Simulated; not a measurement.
A run of the program is set up as follows.

The input input.yaml:

```yaml
crystal:
  lattice:
    - [0.0, 2.87015, 2.87015]
    - [2.87015, 0.0, 2.87015]
    - [2.87015, 2.87015, 0.0]
  atoms:
    - { symbol: Ag, position: [0.0, 0.0, 0.0] }
    - { symbol: Br, position: [0.5, 0.5, 0.5] }
hamiltonian:
  xc: hf
  pseudopotentials: { kind: paw }
kpoints:
  mp_grid: { grid: [4, 4, 4] }
scf:
  occupations: { method: fermi_dirac, width: 0.05 }
output:
  forces: true
  stress: true
relax:
  f_tol: 0.01
  max_steps: 40
  cell: { stress_tol: 0.05 }
```

Potentials or basis: built-in PAW.

The run is started by

```sh
$ dft run input.yaml --threads 2 --pin off --max-ram 5632MiB --backend cpu --events-out ev --progress --plain --runs-dir out
```

Predict the space group after relaxing (to 0.05 Å).

Fm-3m (No. 225).

Predict the band gap on the k mesh.

9.39 eV, indirect (least direct gap 10.14 eV).

Predict the relaxed cell.

a = 4.420 Å, b = 4.420 Å, c = 4.420 Å, α = 60.00°, β = 60.00°, γ = 60.00°.

Predict the relaxed volume.

30.54 Å³/atom.

Final structure:
```xyz
2
Lattice="0.0000 3.1257 3.1257 3.1257 0.0000 3.1257 3.1257 3.1257 0.0000" Properties=species:S:1:pos:R:3 pbc="T T T"
Ag    0.0000    0.0000    0.0000
Br    3.1257    3.1257    3.1257
```

Caveat: the k mesh is coarse (spacing up to 0.47 Å⁻¹), so the values aren't converged, least of all with exact exchange; the volume moved by over 15 %; the plane-wave basis is chosen anew once the cell has moved, so the energies of steps on either side of that aren't comparable; the pressure holds a Pulay correction of +0.5 GPa for the finite cutoff; the volume moved by +29 % from the deposited cell, more than functionals usually miss; the PAW data sets come from PBE, with cores solved anew for the run's functional, which leaves a small shift of forces and pressure. Zero-point motion and thermal expansion aren't in these numbers.

Timing: the HF cell relaxation behind this (2 atoms in its input) needed 52 s (wall time) on 2 threads of Arm Neoverse V1, with a peak memory of 0.75 GiB. The host was shared, so the time is rough. The program was a development build.
